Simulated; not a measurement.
## Calculated 17O NMR of the central transition for LaScO3

Cell: an entry of the Crystallography Open Database (COD), taken as it stands.

Space group Pnma (No. 62); a = 5.7907, b = 8.0945, c = 5.6803 Å.

| site | Wyckoff | site symmetry | x | y | z |
| --- | --- | --- | --- | --- | --- |
| La | 4c | .m. | 0.9572 | 0.2500 | 0.0100 |
| Sc | 4b | -1 | 0.5000 | 0.0000 | 0.0000 |
| O9 | 8d | 1 | 0.2958 | 0.9479 | 0.7073 |
| O17 | 4c | .m. | 0.5277 | 0.2500 | 0.9032 |

One atom of each set is listed.

Computed with an electronic-structure code: DFT, PBE, plane waves and PAW, scalar-relativistic, 420 eV cutoff, Γ-centred 4×3×4 k-points, Fermi–Dirac smearing 0.02 eV.

17O has I = 5/2 and Q = -25.58 mb (Pyykkö 2018); at 11.7 T its Larmor frequency is ν₀ = 67.6 MHz. Only the quadrupole interaction is simulated: positions count from each site's isotropic chemical shift, and J coupling is left out, as are shift anisotropy and dipolar coupling, which fast spinning averages.

(1) What does the 17O spectrum (fast magic-angle spinning) show for each site?

Answers

(1) 

```
site                                                    first shell  C_Q (MHz)     η  P_Q (MHz)  δ_QIS (ppm)  breadth (kHz)
  O9  2 Sc at 2.08–2.12 Å, 1 La at 2.42 Å; also 2 La at 2.70–2.89 Å      -1.24  0.29       1.25        -2.06          0.319
 O17                            2 Sc at 2.10 Å, 2 La at 2.38–2.56 Å     -0.671  0.03      0.671       -0.592         0.0865
```

δ_QIS = −(ν_Q²/30ν₀²)[I(I+1) − 3/4](1 + η²/3) × 10⁶ ppm with ν_Q = 3|C_Q|/[2I(2I−1)]; it falls as 1/B₀² in ppm, and the breadth as 1/B₀ in kHz.

At O9 V_zz stands upright on the plane through its three neighbours (within 7°).

The values hang on the deposited positions: relaxing the atoms moves V_zz on O17 from 1.08 to 0.84. Without spin–orbit coupling (the program notes it for La) the gradients can shift by some per cent, and by up to a factor of two, as the program warns.

Cost: of two timed runs behind this (inputs of 20 atoms), the shorter took 27 s of wall time and the longer 76 s, on one thread of Intel Xeon 6975P-C (Granite Rapids). Launch command: `dft run input.yaml --threads 1 --pin off --max-ram 3072MiB --backend cpu --events-out ev --progress --plain --runs-dir out`. The hosts were shared, and the program was a development build.
